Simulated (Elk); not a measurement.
BN: equation of state with PBEsol+D3(BJ)

**Measured values to compare with.**

From “Effect of nanostructuration on compressibility of cubic BN”, 2012, arxiv:1208.3664, for a bulk crystal of BN at 300 K: bulk modulus 395 ± 2 GPa.

BN:

```
N B
1.0
     0.00000    1.81300    1.81300
     1.81300    0.00000    1.81300
     1.81300    1.81300    0.00000
N B
1 1
Direct
  0.25000 0.25000 0.25000
  0.00000 0.00000 0.00000
```

The cell is a database's computed one.

```yaml
Program: Elk 11.2.3 (patched build)
Task: equation of state
Functional: PBEsol
Dispersion: D3(BJ)
Potentials_or_basis: APW+lo converged
rgkmax: 10
k_mesh: 10 × 10 × 10
Occupations: fermi-dirac, width 0.05 eV
Spin: no spin polarisation
Muffin-tin_radii: N 1.37, B 1.37 bohr
gmaxvr: 20
lmaxapw: 10
lmaxo: 8
nrmtscf: 1.5
nxlo: 2
lorbcnd: yes
nempty: 8
epspot: 1e-06
epsengy: 1e-05
maxscl: 120
tforce: yes
```

```
Equilibrium volume                      : 5.80 Å³/atom
Bulk modulus                            : 393 GPa
Pressure derivative of the bulk modulus : 3.7
```

Energy against volume, from the lowest point:
| volume (Å³/atom) | energy (meV/atom) |
| --- | --- |
| 5.602 | 8.56 |
| 5.721 | 1.07 |
| 5.840 | 0.00 |
| 5.959 | 4.75 |
| 6.078 | 14.79 |
| 6.198 | 29.64 |
| 6.317 | 48.86 |

Run time: 18 min on 2 threads of Intel(R) Xeon(R) Platinum 8488C (Sapphire Rapids), on a shared host.

A measured bulk modulus of BN is 395 GPa (300 K; quoted in “Effect of nanostructuration on compressibility of cubic BN”, 2012, arxiv:1208.3664); the calculated 393 GPa misses it by -0.6 %. The fit is for a static lattice scaled at fixed shape and fixed fractional positions.
